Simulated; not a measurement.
## Field gradients at the nuclei in MgBr₂

The cell is a Materials Project structure (computed, not necessarily an observed phase), whose atoms a relaxation with r2SCAN at fixed cell left in place.

```
Mg Br
1.0
     3.85747    0.00000    0.00000
    -1.92873    3.34067    0.00000
     0.00000    0.00000    6.40192
Mg Br
1 2
Direct
  0.00000 0.00000 0.00000
  0.33333 0.66667 0.23348
  0.66667 0.33333 0.76652
```

Atom numbers follow the list; atoms alike are taken as one site, whose name carries the number of the first.

Computed with an electronic-structure code: DFT, r2SCAN, plane waves and PAW, scalar-relativistic, 500 eV cutoff, Γ-centred 10×10×5 k-points, Fermi–Dirac smearing 0.01 eV.

Conventions: |V_zz| ≥ |V_yy| ≥ |V_xx|, η = (V_xx − V_yy)/V_zz, C_Q = eQV_zz/h.

Mg-25: I = 5/2, Q = 199.4 mb; ⁸¹Br: I = 3/2, Q = 257.9 mb. Q values from Pyykkö, Mol. Phys. 116, 1328 (2018).

Task: Which values are expected at the nuclei?

Result: 

```
site  atoms (order as listed)     first shell  V_zz (10²¹ V/m²)     η  C_Q (MHz)
  Mg                        1  6 Br at 2.68 Å              0.15  0.00      0.717
  Br                     2, 3  3 Mg at 2.68 Å             -3.80  0.00      -23.7
```

An axis of threefold or higher order runs through Mg and Br, so V_zz lies along it and η is zero.

The relaxation (2 steps) took 24 s of wall time (24 s of CPU time) and 0.62 GiB at its peak, on 1 thread of Arm Neoverse V2 (aarch64; 8 cores open to the job, memory cap 3.0 GiB, no GPU), a shared host with a load of 0.4 a core.
